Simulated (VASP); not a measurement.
# LiBr: convergence, self-consistent run

LiBr, Fm-3m (no. 225), 2 atoms in the cell. HSE06; PAW potentials Br, Li_sv (PBE set). VASP 6.6.1.

Wanted: energy within 0.2 meV/atom; levels at the zone centre within 0.003 eV.

What the run is for: comparing ways to start; Accuracy asked: tight.

Levels at the zone centre: counted from the valence top at that point.

POSCAR:
```
LiBr
1.0
    0.0000000000      2.7506500000      2.7506500000
    2.7506500000      0.0000000000      2.7506500000
    2.7506500000      2.7506500000      0.0000000000
Br Li
1 1
Direct
    0.5000000000      0.5000000000      0.5000000000
    0.0000000000      0.0000000000      0.0000000000
```

## How the run starts (with a second run first, the time holds both)

| How the run starts (with a second run first, the time holds both) | Energy less reference (meV/atom) | Levels at the zone centre, largest deviation (eV) | Time (s) |
|---|---|---|---|
| from scratch: 19 SCF iterations | 0.00 | 0.0000 | 220 |
| PBE orbitals (WAVECAR): 11 + 8 SCF iterations | 0.00 | 0.0004 | 128 |
| PBE density (CHGCAR): 11 + 12 SCF iterations | 0.00 | 0.0006 | 143 |
| loose PBE orbitals: 9 + 8 SCF iterations | 0.00 | 0.0004 | 131 |
| coarse exchange grid first: 11 + 4 + 5 SCF iterations | 0.00 | 0.0001 | 95 |

Chosen: coarse exchange grid first: 11 + 4 + 5 SCF iterations, the fastest of those that stay within half of the tolerance.

## All choices together

| Input | Energy less reference (meV/atom) | Levels at the zone centre, largest deviation (eV) | Time (s) |
|---|---|---|---|
| chosen settings | 0.00 | 0.0001 | 95 |
| reference settings throughout | 0.00 | 0.0000 | 220 |

The tolerance is met.

Values of the reference run: Levels at the zone centre: 0, 0, 6.178 eV from the valence top at Gamma.

## The input

INCAR.step1:
```
SYSTEM = LiBr
ALGO = Normal
EDIFF = 1E-5
EFERMI = MIDGAP
ENCUT = 650
GGA = PE
GGA_COMPAT = .False.
ISIF = 2
ISMEAR = 0
LASPH = .True.
LCHARG = .True.
LREAL = .False.
LWAVE = .True.
NELM = 120
PREC = Accurate
SIGMA = 0.03
```

INCAR.step2, as INCAR.step1 but for:
```
- EDIFF = 1E-5
+ EDIFF = 1E-4
+ HFSCREEN = 0.2
+ ISTART = 1
+ LHFCALC = .True.
+ NKRED = 2
+ PRECFOCK = Fast
```

INCAR.step3, as INCAR.step2 but for:
```
- EDIFF = 1E-4
- LCHARG = .True.
- LWAVE = .True.
- NKRED = 2
- PRECFOCK = Fast
+ EDIFF = 1E-6
+ LCHARG = .False.
+ LWAVE = .False.
+ PRECFOCK = Normal
```

KPOINTS:
```
k-points
0
Gamma
  4 4 4
```

Commands (each step's output is kept before the next begins):
```
cat potpaw_PBE.64/Br/POTCAR potpaw_PBE.64/Li_sv/POTCAR > POTCAR
cp INCAR.step1 INCAR
mpirun -np 1 vasp_std > vasp.out
cp INCAR.step2 INCAR
mpirun -np 1 vasp_std > vasp.out
cp INCAR.step3 INCAR
mpirun -np 1 vasp_std > vasp.out
```

The chosen input took VASP 6.6.1 95 s on 1 core (AMD EPYC 9R45 (Zen 5)), a shared host.
